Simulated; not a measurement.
**KMnF3: experiment and calculation**

**Measured values to compare with.**

A printed reference work, data compilation reports, for a bulk crystal of KMnF3 at 298 K: lattice constant a 4.19 Å.

How close the calculation comes is told below.

Computed with an electronic-structure code, DFT PBE, scalar-relativistic, plane waves, PAW.

Settings: cutoff 420 eV, Γ-centred mesh 8×8×8 on the computed 5-atom cell, Gaussian smearing of 0.02 eV; collinear spin from starting moments 0 4.62 0 0 0 μB.

Relaxed structure, symmetry kept:

```cif
data_structure
_symmetry_space_group_name_H-M 'P 1'
_symmetry_Int_Tables_number 1
_cell_length_a 4.2521
_cell_length_b 4.2521
_cell_length_c 4.2521
_cell_angle_alpha 90.000
_cell_angle_beta 90.000
_cell_angle_gamma 90.000
_cell_volume 76.88
loop_
_atom_site_label
_atom_site_type_symbol
_atom_site_fract_x
_atom_site_fract_y
_atom_site_fract_z
_atom_site_occupancy
K1 K 0.50000 0.50000 0.50000 1
Mn1 Mn 0.00000 0.00000 0.00000 1
F1 F 0.50000 0.00000 0.00000 1
F2 F 0.00000 0.50000 0.00000 1
F3 F 0.00000 0.00000 0.50000 1
```

| Item | Value |
| --- | --- |
| Space group | Pm-3m (No. 221) |
| Volume per atom | 15.38 Å³ |
| Formation energy from the elements' standard states (uncorrected) | -2.548 eV/atom |
| Kohn–Sham band gap | 1.33 eV |
| Löwdin character of the top 1 eV of the valence band | Mn 3d 73 %, F 2p 24 % |
| Löwdin character of the lowest 1 eV of the conduction band | Mn 3d 92 % (semilocal functionals without a Hubbard U place empty 3d levels too low) |
| Bader charges (e) | K (1 in the cell) 0.89, Mn (1 in the cell) 1.57, F (3 in the cell) -0.82 |
| Total moment | 5.00 μB per cell |
| Site moments (μB; atoms counted from 1 over the whole cell) | Mn (atom 2) 4.20, F (atom 3) 0.07, F (atom 4) 0.07, F (atom 5) 0.07 |

The cell holds one magnetic atom, so it can only be ferromagnetic; an antiferromagnetic order may lie lower.

Only this magnetic start was tried.

Measured lattice constant a of KMnF3: 4.19 Å (298 K; a printed reference work, data compilation). This calculation gives 4.252 Å (+1.5 %). The measured value has few digits, which limits the comparison. The calculation is for 0 K without zero-point motion. The calculated magnetic order may not be the real one, and cell, gap and energy hang on it, so these differences aren't the functional's alone.

Symmetry holds off the tilts and polar distortions that many cubic perovskites undergo.

Cost: 1 run of about 0.96 core-minutes, on Arm Neoverse V1 (shared hosts).